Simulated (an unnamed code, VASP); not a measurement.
**One calculation of CuO (Tenorite), two programs**

The input INCAR:

```
SYSTEM = CuO
  ALGO = Normal
  EDIFF = 1E-6
  ENCUT = 500
  GGA = RP
  ISIF = 2
  ISMEAR = 0
  LASPH = .TRUE.
  LCHARG = .FALSE.
  LREAL = .FALSE.
  LWAVE = .FALSE.
  NELM = 60
  PREC = Accurate
  SIGMA = 0.1
```

Contents of KPOINTS:

```
k-points
0
G
  10 10 5
  0 0 0
```

POSCAR

```
CuO
1.0
    2.3418500000     -1.7113000000      0.0000000000
    2.3418500000      1.7113000000      0.0000000000
   -0.8500274268      0.0000000000      5.0578693947
Cu O
2 2
Cartesian
    0.7459112866     -0.8556500000      2.5289346974
    1.1709250000      0.8556500000      0.0000000000
    1.7043294299      0.2792841600      3.7934020460
    2.1293431433     -0.2792841600      1.2644673487
```

Contents of input.yaml:

```yaml
crystal:
  lattice:
    - [2.34185, -1.7113, 0.0]
    - [2.34185, 1.7113, 0.0]
    - [-0.8500274268, 0.0, 5.0578693947]
  atoms:
    - { symbol: Cu, position: [0.5, 0.0, 0.5] }
    - { symbol: Cu, position: [0.0, 0.5, 0.0] }
    - { symbol: O, position: [0.4184, 0.5816, 0.75] }
    - { symbol: O, position: [0.5816, 0.4184, 0.25] }
hamiltonian:
  xc: rpbe
  pseudopotentials: { kind: paw }
kpoints:
  mp_grid: { grid: [10, 10, 5] }
scf:
  occupations: { method: gaussian, width: 0.1 }
output:
  forces: true
  stress: true
  eigenvalues: true
```

Alike in both runs: task single point; functional RPBE; k mesh 10 × 10 × 5; occupations gaussian, width 0.1 eV; no spin polarisation.

|  | VASP | unnamed code |
| --- | --- | --- |
| version | VASP 6.6.1 | unnamed code |
| potentials or method | VASP PAW PBE potentials, release 64 (Cu, O) | unnamed-code PAW |
| plane-wave cutoff (eV) | 500 | 420 |
| valence electrons in the cell | 34 | 50 |

VASP gave:

```
gap on the k mesh at the Fermi level (eV)       : none
pressure (GPa)                                  : 11.8
largest component of the traceless stress (GPa) : 1.71
rms of the force components (eV/Å)              : 0.060
```

Q: Which values does the unnamed code return?

A: gap on the k mesh at the Fermi level (eV): none; pressure (GPa): 11.3; largest component of the traceless stress (GPa): 1.63; rms of the force components (eV/Å): 0.078.

Atom by atom the forces differ by 0.018 eV/Å (rms over components). A gap of «none» marks a metal or a gap that the smearing closes. The functional is the same, so the differences come from potentials, cutoffs and numerics. The two sets of potentials don't hold the same shells in valence.

Caveats: the run has no spin polarisation; semilocal functionals often make such compounds metallic where correlation or magnetic order opens a gap, which also shifts bond lengths; the PAW data sets were made with another functional, which shifts forces and pressure a little (VASP); the pressure holds a Pulay correction of +0.7 GPa for the finite cutoff (unnamed code); the PAW data sets come from PBE, with cores solved anew for the run's functional, which leaves a small shift of forces and pressure (unnamed code). With open d or f shells a metallic result of RPBE can be an artefact of self-interaction; +U or a hybrid may open a gap.

Run times:

|  | VASP | unnamed code |
| --- | --- | --- |
| wall time | not given | 8.8 s |
| run on | 1 core | 2 threads |
| processor | AMD EPYC 7R43 (Zen 3) | Intel Xeon at 2.5 GHz (Skylake/Cascade Lake) |
| launch command | `mpirun -np 1 vasp_std > vasp.out` | `dft run input.yaml --threads 2 --pin off --max-ram 5632MiB --backend cpu --events-out ev --progress --plain --runs-dir out` |

Each time is that of a single run on a host shared with other jobs, which can slow it. A time includes anything else that the run computed. The unnamed code was a development build. These times show the scale of the cost.
